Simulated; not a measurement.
**PbO (Litharge): the effect of functional**

Crystal: PbO (Litharge).

```
Pb O
1.0
     4.04251    0.00000    0.00000
     0.00000    4.04251    0.00000
     0.00000    0.00000    5.07593
Pb O
2 2
Direct
  0.50000 0.00000 0.76000
  0.00000 0.50000 0.24000
  0.50000 0.50000 0.00000
  0.00000 0.00000 0.00000
```

The cell isn't the ideal one: volume scaled by 1.04.

Alike in all runs:

```yaml
Program: an electronic-structure code
Task: single point
Potentials_or_basis: all-electron LAPW, scalar-relativistic
Basis_error_allowed: 0.002 eV/atom
k_mesh: 7 × 7 × 6
Occupations: fermi-dirac, width 0.05 eV
Spin: no spin polarisation
```

```csv
functional,cutoff,gap on the mesh (eV),pressure (GPa),largest force (eV/Å)
LDA,285 eV (chosen from the basis error),1.43,-6.3,1.06
PBEsol,285 eV (chosen from the basis error),?,?,?
r2SCAN,286 eV (chosen from the basis error),1.77,-3.4,0.88
```

Problem. What does the run with functional PBEsol give?

Solution. gap on the mesh 1.41 eV; pressure -3.8 GPa; largest force 0.80 eV/Å.

Caveats: spin-orbit coupling is left out, which as a rule narrows the gap of such compounds by several tenths of an eV; an odd mesh through Γ misses points on the zone boundary, where band edges often lie; forces of over 1 eV/Å show positions far from the minimum, so gaps and moduli don't describe the material at rest (some runs).

Wall times with 4 atoms in the input: LDA single point, 31 s on 2 threads of Arm Neoverse V2; PBEsol single point, 35 s on 2 threads of Arm Neoverse V1; r2SCAN single point, 35 s on 2 threads of Arm Neoverse V2. Each time covers all that its run computed. The hosts were shared, and the program was a development build.
